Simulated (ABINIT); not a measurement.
Crystal: MgSe.

```
Se Mg
1.0
     0.00000    2.72550    2.72550
     2.72550    0.00000    2.72550
     2.72550    2.72550    0.00000
Se Mg
1 1
Direct
  0.50000 0.50000 0.50000
  0.00000 0.00000 0.00000
```

Base run:

- Program: ABINIT 10.8.3 (patched build)
- Functional: PBE
- Potentials or basis: JTH PAW PBE v2.0
- Cutoff: 517 eV
- k mesh: 8 × 8 × 8
- Occupations: fermi-dirac, width 0.05 eV
- Spin: no spin polarisation

Its results: band gap on the k mesh 1.80 eV, indirect (least direct gap 2.61 eV); pressure 1.9 GPa.

The run is repeated on the same cell with these changes: functional from PBE to PBEsol. What comes out?

Band gap on the k mesh 1.75 eV, indirect (least direct gap 2.51 eV); pressure -0.2 GPa.

PBEsol binds more tightly than PBE, so the same cell stands under less pressure.

Caveats: the PAW data sets were made with another functional, which shifts forces and pressure a little (some runs).

Not every run made on this cell is shown here.

Wall time of the runs with 2 atoms in the input: PBE single point, 15 s on one thread of Arm Neoverse V1; PBEsol band structure, 39 s on one thread of Intel Xeon Platinum 8488C (Sapphire Rapids). This isn't a like-for-like benchmark. The hosts were shared with other jobs, which can slow a run.
